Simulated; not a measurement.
The system is TiGa.

```
Ga Ti
1.0
     2.79596    0.00000    0.00000
     0.00000    2.79596    0.00000
     0.00000    0.00000    3.95289
Ga Ti
1 1
Direct
  0.00000 0.00000 0.00000
  0.50000 0.50000 0.50000
```

The cell comes from a database or a generator and needn't be the stable form of this composition.

Base run:

* Program: an electronic-structure code
* Functional: PBEsol
* Potentials or basis: all-electron LAPW, scalar-relativistic
* Cutoff: 237 eV (chosen from the basis error)
* Basis error allowed: 0.001 eV/atom
* k mesh: 9 × 9 × 7
* Occupations: gaussian, width 0.02 eV
* Spin: no spin polarisation

Its results: band gap on the k mesh none (metal or under the smearing width); pressure -2.8 GPa.

The run is repeated on the same cell with these changes: functional from PBEsol to PBE. What comes out?

Band gap on the k mesh none (metal or under the smearing width); pressure 2.3 GPa.

PBE binds less tightly than PBEsol, so the same cell stands under more pressure.

Wall-clock times with 2 atoms in the input: PBE single point, 11 s; PBEsol single point, 11 s. They ran on one thread of Arm Neoverse V1. Each time covers all that its run computed. The hosts were shared with other jobs. The program was a development build.
